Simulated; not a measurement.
Calculated ¹⁷O NMR of the central transition for CaMgAsO₄F

Cell: a Materials Project structure (computed, not necessarily an observed phase).

```cif
data_CaMgAsO4F
_symmetry_space_group_name_H-M 'C2/c'
_symmetry_Int_Tables_number 15
_cell_length_a 6.8070
_cell_length_b 9.0580
_cell_length_c 7.2061
_cell_angle_alpha 90.000
_cell_angle_beta 113.560
_cell_angle_gamma 90.000
loop_
_atom_site_label
_atom_site_type_symbol
_atom_site_symmetry_multiplicity
_atom_site_Wyckoff_symbol
_atom_site_fract_x
_atom_site_fract_y
_atom_site_fract_z
Ca Ca 4 e 0.5000 0.1683 0.2500
Mg Mg 4 a 0.0000 0.0000 0.0000
As As 4 e 0.5000 0.8218 0.2500
O7 O 8 f 0.3207 0.9402 0.0783
O9 O 8 f 0.3870 0.2849 0.8803
F F 4 e 0.5000 0.4183 0.2500
```

One atom of each set is listed; the run and its k-mesh use a cell of 16 atoms with edges of 5.67, 5.67, 7.21 Å.

Level of theory: DFT, PBE, plane waves and PAW, scalar-relativistic, 420 eV cutoff, Γ-centred 4×4×3 k-points, Fermi–Dirac smearing 0.02 eV.

¹⁷O has I = 5/2 and Q = -25.58 mb (Pyykkö 2018); at 11.7 T its Larmor frequency is ν₀ = 67.6 MHz. Only the quadrupole interaction is simulated: positions count from each site's isotropic chemical shift, and shift anisotropy, dipolar and J coupling are left out.

Problem. Give C_Q, η, the quadrupolar product P_Q = |C_Q|(1 + η²/3)^½, the second-order isotropic shift and the breadth of the pattern (static powder) for each O site.

Solution. 

```tsv
site	first shell	C_Q (MHz)	η	P_Q (MHz)	δ_QIS (ppm)	breadth (kHz)
O7	1 As at 1.72 Å, 1 Mg at 2.10 Å, angle 136°; also 2 Ca at 2.47–3.22 Å	-7.94	0.04	7.94	-83.0	30.3
O9	1 As at 1.73 Å, 1 Mg at 2.14 Å; also 2 Ca at 2.45–2.68 Å	-8.07	0.05	8.08	-85.8	31.5
```

δ_QIS = −(ν_Q²/30ν₀²)[I(I+1) − 3/4](1 + η²/3) × 10⁶ ppm with ν_Q = 3|C_Q|/[2I(2I−1)]; it falls as 1/B₀² in ppm, and the breadth as 1/B₀ in kHz.

At O7 and O9 V_zz points along the shorter of its two bonds, to As (within 4°) in each case.

The largest force is 0.3 eV/Å, so the atoms aren't at the calculated equilibrium and relaxing them would move these values.

Hardware: 1 thread of Intel Xeon Platinum 8488C (Sapphire Rapids) (x86_64; 64 cores open to the job, memory cap 2.5 GiB, no GPU), a shared host with a load of 0.6 a core. Wall time 22 s, CPU time 22 s, peak memory 0.73 GiB.
